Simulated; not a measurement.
**Iridium, fcc under PBE: convergence with the Methfessel-Paxton smearing**

How small must the Methfessel-Paxton smearing width be for energy and pressure to settle? The geometry was relaxed under PBE beforehand and stays fixed; 7 values are run, from 0.01 to 1.0 eV. Wanted are the values from which on the energy stays within 10 and 1 meV/atom, and the pressure within 0.5 GPa, of the narrowest run. Within the series other settings stay, but some runs also write fields, which adds to their time. Spin polarisation is left out.

Computed with an electronic-structure code (DFT PBE, plane waves with PAW, scalar-relativistic, unless a step says otherwise).

## 1. Starting point

Symmetry: Fm-3m, No. 225, cubic system. Conventional cell: a = 3.872 Å, b = 3.872 Å, c = 3.872 Å, α = 90.00°, β = 90.00°, γ = 90.00°. Ir (site symmetry m-3m) is surrounded by 12 Ir at 2.74 Å.

Coordinates:

```
Ir
1.0
     0.00000    1.93606    1.93606
     1.93606    0.00000    1.93606
     1.93606    1.93606    0.00000
Ir
1
Direct
  0.00000 0.00000 0.00000
```

## 2. Width 0.01 eV

The run at 0.01 eV.

Input file input.yaml:

```yaml
crystal:
  lattice:
    - [0.0, 1.9360622002, 1.9360622002]
    - [1.9360622002, 0.0, 1.9360622002]
    - [1.9360622002, 1.9360622002, 0.0]
  atoms:
    - { symbol: Ir, position: [0.0, 0.0, 0.0] }
hamiltonian:
  xc: pbe
  pseudopotentials:
    kind: paw
    paw:
      Ir: "pseudopotentials/Ir.paw"
basis:
  ecutwfc: 420
  fft_grid_basis: typed
kpoints:
  mp_grid: { grid: [14, 14, 14], shift: [0, 0, 0] }
magnetization:
  spin_polarized: false
scf:
  occupations: { method: methfessel_paxton, width: 0.01 }
  lower_state_search: "off"
output:
  stress: true
```

On the command line:

```
> dft run input.yaml --threads 1 --pin off --max-ram 3584MiB --backend cpu --events-out ev --progress --plain --runs-dir out
```

## 3. Width 0.03 eV

The run at 0.03 eV.

Changes to input.yaml since step 2:

```diff
@@ -21,3 +21,3 @@
 scf:
-  occupations: { method: methfessel_paxton, width: 0.01 }
+  occupations: { method: methfessel_paxton, width: 0.03 }
   lower_state_search: "off"
@@ -25 +25,5 @@
   stress: true
+  write_density: true
+  write_potential: true
+  elf: true
+  volumetric_format: npy
```

## 4. Width 0.1 eV

The run at 0.1 eV.

Changes to input.yaml since step 3:

```diff
@@ -21,3 +21,3 @@
 scf:
-  occupations: { method: methfessel_paxton, width: 0.03 }
+  occupations: { method: methfessel_paxton, width: 0.1 }
   lower_state_search: "off"
@@ -25,5 +25 @@
   stress: true
-  write_density: true
-  write_potential: true
-  elf: true
-  volumetric_format: npy
```

## 5. Width 0.2 eV

The run at 0.2 eV.

Changes to input.yaml since step 4:

```diff
@@ -21,3 +21,3 @@
 scf:
-  occupations: { method: methfessel_paxton, width: 0.1 }
+  occupations: { method: methfessel_paxton, width: 0.2 }
   lower_state_search: "off"
```

## 6. Width 0.3 eV

The run at 0.3 eV.

Changes to input.yaml since step 5:

```diff
@@ -21,3 +21,3 @@
 scf:
-  occupations: { method: methfessel_paxton, width: 0.2 }
+  occupations: { method: methfessel_paxton, width: 0.3 }
   lower_state_search: "off"
@@ -25 +25,5 @@
   stress: true
+  write_density: true
+  write_potential: true
+  elf: true
+  volumetric_format: npy
```

## 7. Width 0.6 eV

The run at 0.6 eV.

Changes to input.yaml since step 6:

```diff
@@ -21,3 +21,3 @@
 scf:
-  occupations: { method: methfessel_paxton, width: 0.3 }
+  occupations: { method: methfessel_paxton, width: 0.6 }
   lower_state_search: "off"
@@ -25,5 +25 @@
   stress: true
-  write_density: true
-  write_potential: true
-  elf: true
-  volumetric_format: npy
```

## 8. Width 1.0 eV

The run at 1.0 eV.

Changes to input.yaml since step 7:

```diff
@@ -21,3 +21,3 @@
 scf:
-  occupations: { method: methfessel_paxton, width: 0.6 }
+  occupations: { method: methfessel_paxton, width: 1.0 }
   lower_state_search: "off"
```

(Steps that only read results are left out.)

Before running it: what results should come out?

The runs gave:

| quantity | value |
| --- | --- |
| E(σ → 0) stays within 10 meV/atom of 0.01 eV | up to 1.0 eV |
| E(σ → 0) stays within 1 meV/atom | up to 0.1 eV |
| pressure stays within 0.5 GPa | up to 1.0 eV |
| pressure at 0.01 eV | -0.22 GPa |
| energy of a separate run on a finer mesh (23×23×23) | -13.6 meV/atom from 0.01 eV |

What this shows: The far end, 1.0 eV, lies -3.0 meV/atom and +0.1 GPa from the yardstick. The free energy F moves by -5.7 meV/atom over the range, and the estimate for σ → 0 by -3.0. This scheme cancels the term in the square of the width, so F moves little up to 0.2 eV. The mesh (14×14×14) is fixed, so the narrowest widths carry a k-point error of their own. The yardstick itself is unsettled by 13.6 meV/atom against the finer mesh, so the thresholds above hold only within this series, and wider smearing, which averages over more states, can land nearer the fine-mesh value than the narrowest does.

**Sources of the measured values.**

Iridium (fcc metal, Fm-3m): electronic spectra and dielectric response

Iridium is a face-centred cubic metal held together largely by a broad, partly filled 5d band that crosses the Fermi level, so its low-energy optical response joins free-carrier and interband parts. Reflectivity of a sputtered polycrystalline film on oxidised silicon at room temperature, analysed by Kramers–Kronig transformation and Drude–Lorentz fitting, gives a bound-charge dielectric constant at zero frequency of 48 ± 10 [3]. This excludes the Drude term and corresponds to the interband part of a calculated response. Because the crystal is cubic, the film gives the same optical information as a single crystal [3]. The interband absorption peaks include those at 1.0, 1.9, 3.1 and 4.2 eV; they are assigned to transitions from occupied to empty 5d bands with the help of a calculated density of states [3].

Valence-band photoemission on iridium powder places the d-band centre at −3.99 eV relative to the Fermi level [4]. The spectrum samples occupied states only, so a centre taken over the whole d band would lie higher.

The empty 5d states appear at the L₃ edge. The fitted white-line maximum of a powder at room temperature is at 11218.1 ± 0.1 eV [1], while the first derivative for a metal foil gives a threshold of 11215.8 eV [2]. The two mark different points of the edge and need not coincide.

For the metallic component of the 4f₇/₂ and 4f₅/₂ core levels, photoemission gives about 61.0 and 64.0 eV in an anodised Ir(Ni) film on glassy carbon [5], and 60.8 and 63.8 eV in a partly oxidised film grown by atomic layer deposition on NiO/Ni/ZrO₂/n-Si [6]. The spin-orbit splitting is 3.0 eV in both.

Sources

[1] "Spin-Orbit Coupling in Iridium-Based 5d Compounds Probed by X-ray Absorption Spectroscopy" (2012, arXiv:1205.6540)
[2] "Iridium Single Atoms to Nanoparticles: Nurturing the Local Synergy with Cobalt‐Oxide Supported Palladium Nanoparticles for Oxygen Reduction Reaction" (2024, doi:10.1002/advs.202404076)
[3] "Dielectric constants of Ir, Ru, Pt, and IrO2: Contributions from bound charges" (2006, arXiv:cond-mat/0607027)
[4] "Sub-10-nm-sized Au@AuxIr1−x metal-core/alloy-shell nanoparticles as highly durable catalysts for acidic water splitting" (2024, doi:10.1093/nsr/nwae056)
[5] "Oxygen Evolution Reaction at IrO2/Ir(Ni) Film Electrodes Prepared by Galvanic Replacement and Anodization: Effect of Precursor Ni Film Thickness" (2019, doi:10.3390/molecules24112095)
[6] "Atomically dispersed iridium catalysts on silicon photoanode for efficient photoelectrochemical water splitting" (2023, doi:10.1038/s41467-023-36335-0)

Cost: 8 timed runs behind this took 1.3 to 5.9 s of wall time each (median 1.8 s), on one thread of Intel Xeon Platinum 8259CL (Skylake/Cascade Lake). The hosts were shared, and the program was a development build.
